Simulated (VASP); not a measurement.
A calculation with VASP 6.6.1 of TiS2 (native input, structure from a POSCAR):

The input INCAR:

```
  ALGO = Normal
  EDIFF = 1E-7
  ENCUT = 520
  GGA = RP
  ISIF = 2
  ISMEAR = 0
  LASPH = True
  LCHARG = True
  LELF = True
  LREAL = False
  LVHAR = True
  LWAVE = False
  NELM = 80
  PREC = Accurate
  SIGMA = 0.05
```

The input KPOINTS:

```
k-points
0
Gamma
  9 9 5
```

POSCAR

```
TiS2
3.412
    1.000000000000      0.000000000000      0.000000000000
   -0.500000000000      0.866025403781      0.000000000000
    0.000000000000      0.000000000000      1.669109026964
Ti S
1 2
Direct
    0.0000000000      0.0000000000      0.0000000000
    0.6666666667      0.3333333333      0.7500000000
    0.3333333333      0.6666666667      0.2500000000
```

Potentials or basis: VASP PAW PBE potentials, release 64 (Ti_sv, S).

Run with:

```bash
$ cat potpaw_PBE.64/Ti_sv/POTCAR potpaw_PBE.64/S/POTCAR > POTCAR
$ mpirun -np 1 vasp_std > vasp.out
```

Problem. Write the same calculation in another form: ASE script, Cartesian positions.

Solution. As run:

The input run.py:

```python
from ase.calculators.vasp import Vasp
from ase.dft.bandgap import bandgap
from ase.io import read

atoms = read('TiS2.xyz')
calc = Vasp(
    directory='calc',
    xc='rpbe',
    pp='PBE',
    setups='recommended',
    prec='Accurate',
    encut=520,
    ediff=1e-06,
    ismear=0,
    sigma=0.05,
    lreal=False,
    lasph=True,
    nelm=100,
    algo='Fast',
    isif=2,
    lwave=False,
    lcharg=False,
    kpts=[9, 9, 5],
    gamma=True,
    nbands=19,
)
atoms.calc = calc

print('energy (eV):', atoms.get_potential_energy())
print('free energy (eV):', atoms.get_potential_energy(force_consistent=True))
print('forces (eV/A):')
print(atoms.get_forces())
print('stress (eV/A^3, Voigt):', atoms.get_stress())
print('Fermi level (eV):', calc.get_fermi_level())
gap, top, bottom = bandgap(calc)
print('band gap (eV):', gap, 'from (spin, k, band)', top, 'to', bottom)
```

File TiS2.xyz:

```xyz
3
Lattice="3.4120000000 0.0000000000 0.0000000000 -1.7060000000 2.9548786777 0.0000000000 0.0000000000 0.0000000000 5.6950000000" Properties=species:S:1:pos:R:3 pbc="T T T"
Ti     0.0000000000      0.0000000000      0.0000000000
S      1.7060000002      0.9849595591      4.2712500000
S     -0.0000000002      1.9699191186      1.4237500000
```

Potentials or basis: VASP PAW PBE potentials, release 64 (Ti_sv, S).

The run is started by

```bash
$ python run.py
```

Both were run:

|  | native input, structure from a POSCAR | ASE script, Cartesian positions |
| --- | --- | --- |
| Pressure | 3.1 GPa | 3.1 GPa |
| Largest force | 0.068 eV/Å | 0.068 eV/Å |
| Band gap on the k mesh | none (metal or under the smearing width) | none (metal or under the smearing width) |

Keys that steer only the numerical path or the files written may differ.

Caveat: the PAW data sets were made with another functional, which shifts forces and pressure a little.

Timing: of two timed runs behind this (RPBE single point; inputs of 3 atoms), the shorter took 32 s of wall time and the longer 69 s, on one MPI rank of AMD EPYC 9R45 (Zen 5). The hosts were shared with other jobs.
